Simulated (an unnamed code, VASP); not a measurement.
MoSe2 in VASP and in the unnamed code

File INCAR:

```
SYSTEM = MoSe2
  ALGO = Normal
  EDIFF = 1E-7
  EDIFFG = -0.02
  ENCUT = 600
  GGA = RP
  IBRION = 2
  ISIF = 3
  ISMEAR = -1
  IVDW = 12
  LASPH = .True.
  LCHARG = .False.
  LREAL = .False.
  LWAVE = .False.
  NELM = 80
  NSW = 40
  PREC = Accurate
  SIGMA = 0.05
```

Contents of KPOINTS:

```
k-points
0
Gamma
  9 9 2
  0 0 0
```

Contents of POSCAR:

```
MoSe2
1.0
    3.2880000000      0.0000000000      0.0000000000
   -1.6440000000      2.8474915276      0.0000000000
    0.0000000000      0.0000000000     12.9000000000
Mo Se
2 4
Direct
    0.6666666667      0.3333333333      0.7500000000
    0.3333333333      0.6666666667      0.2500000000
    0.6666666667      0.3333333333      0.3750000000
    0.3333333333      0.6666666667      0.8750000000
    0.6666666667      0.3333333333      0.1250000000
    0.3333333333      0.6666666667      0.6250000000
```

Contents of input.yaml:

```yaml
crystal:
  lattice:
    - [3.288, 0.0, 0.0]
    - [-1.644, 2.8474915276, 0.0]
    - [0.0, 0.0, 12.9]
  atoms:
    - { symbol: Mo, position: [0.6666666667, 0.3333333333, 0.75] }
    - { symbol: Mo, position: [0.3333333333, 0.6666666667, 0.25] }
    - { symbol: Se, position: [0.6666666667, 0.3333333333, 0.375] }
    - { symbol: Se, position: [0.3333333333, 0.6666666667, 0.875] }
    - { symbol: Se, position: [0.6666666667, 0.3333333333, 0.125] }
    - { symbol: Se, position: [0.3333333333, 0.6666666667, 0.625] }
hamiltonian:
  xc: rpbe
  pseudopotentials: { kind: paw }
  dispersion: d3bj
kpoints:
  mp_grid: { grid: [9, 9, 2] }
scf:
  occupations: { method: fermi_dirac, width: 0.05 }
output:
  forces: true
  stress: true
relax:
  f_tol: 0.01
  max_steps: 40
  cell: { stress_tol: 0.05 }
```

Alike in both runs: task relaxation of cell and atoms; functional RPBE; dispersion D3(BJ); k mesh 9 × 9 × 2; occupations fermi-dirac, width 0.05 eV; no spin polarisation.

```csv
,VASP,unnamed code
version,VASP 6.6.1,unnamed code
potentials or method,"VASP PAW PBE potentials, release 64 (Mo_sv, Se)",unnamed-code PAW
plane-wave cutoff (eV),600,420
valence electrons in the cell,52,92
```

VASP gave:

- relaxed volume (Å³/atom): 15.84
- relaxed cell length with the largest relative difference (Å): 3.055
- energy change over the relaxation (meV/atom): -247

Question: Estimate the unnamed code's values.

Answer: Relaxed volume (Å³/atom): 15.80; relaxed cell length with the largest relative difference (Å): 3.052; energy change over the relaxation (meV/atom): -248.

The two sets of potentials don't hold the same shells in valence.

Caveats: the volume moved by over 15 %; the PAW data sets were made with another functional, which shifts forces and pressure a little (VASP); an odd mesh through Γ misses points on the zone boundary, where band edges often lie (VASP); the volume moved by -21 % from the deposited cell, more than functionals usually miss (VASP); the plane-wave basis is chosen anew once the cell has moved, so the energies of steps on either side of that aren't comparable (unnamed code); the volume moved by -22 % from the deposited cell, more than functionals usually miss (unnamed code); the PAW data sets come from PBE, with cores solved anew for the run's functional, which leaves a small shift of forces and pressure (unnamed code). As with any semilocal functional, this RPBE gap is likely too small.

How long it took:

|  | VASP | unnamed code |
| --- | --- | --- |
| wall time | not given | 90 s |
| run on | 1 core | 2 threads |
| processor | AMD EPYC 9R45 (Zen 5) | Intel Xeon at 2.5 GHz (Skylake/Cascade Lake) |
| launch command | `mpirun -np 1 vasp_std > vasp.out` | `dft run input.yaml --threads 2 --pin off --max-ram 5632MiB --backend cpu --events-out ev --progress --plain --runs-dir out` |

Each run was timed once on a host shared with other jobs, which can slow it. The unnamed code's time covers its whole relaxation, of 8 steps. The unnamed code was a development build.
